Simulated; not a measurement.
Runs of the program on YbAl3. The structure is cubic, space group Pm-3m (No. 221). The conventional cell has a = 4.292 Å, b = 4.292 Å, c = 4.292 Å, α = 90.00°, β = 90.00°, γ = 90.00°. Yb (site symmetry m-3m) has 12 Al at 3.03 Å as nearest neighbours. Al (site symmetry 4/mmm) has 4 Yb at 3.03 Å and 8 Al at 3.03 Å as nearest neighbours. The cell comes from a database or a generator and needn't be the stable form of this composition.

| level | pressure (GPa) | moment (μB) | relaxed volume (Å³/atom) |
| --- | --- | --- | --- |
| revPBE+D4 | 0.0 | 0.00 | 18.16 |
| BLYP+D4 | 0.0 | 0.00 | (b) |
| BLYP+D3(BJ) | 0.0 | 0.00 | (a) |
| PBEsol+D3(BJ) | 0.0 | 0.00 | 17.49 |
| PBEsol+D4 | 0.0 | 0.00 | 17.89 |

Alike in all rows: task relaxation of cell and atoms; potentials or basis built-in PAW; spin collinear, ferromagnetic start; cell relaxed; k mesh 6 × 6 × 6; cutoff (eV) 420; smearing fermi-dirac 0.05 eV.

Fill in the values left out.

(a) 17.69; (b) 18.34.

Caveats: the plane-wave basis is chosen anew once the cell has moved, so the energies of steps on either side of that aren't comparable; without U or exact exchange the f levels are misplaced, which can close gaps and shift moments and volumes; the PAW data sets come from PBE, with cores solved anew for the run's functional, which leaves a small shift of forces and pressure; the starting moments weren't kept; pairwise dispersion overbinds metals, which lowers pressure and volume (some runs).

Runs at the PBE level aren't shown here.

Wall times with 4 atoms in the input: PBEsol+D4 cell relaxation, 5.8 s; PBEsol+D3(BJ) cell relaxation, 6.2 s; BLYP+D4 cell relaxation, 9.8 s; revPBE+D4 cell relaxation, 12 s; BLYP+D3(BJ) cell relaxation, 13 s. They ran on 2 threads of AMD EPYC 9R45 (Zen 5) or Intel Xeon Platinum 8488C (Sapphire Rapids). Each time covers all that its run computed. The hosts were shared, and the program was a development build.
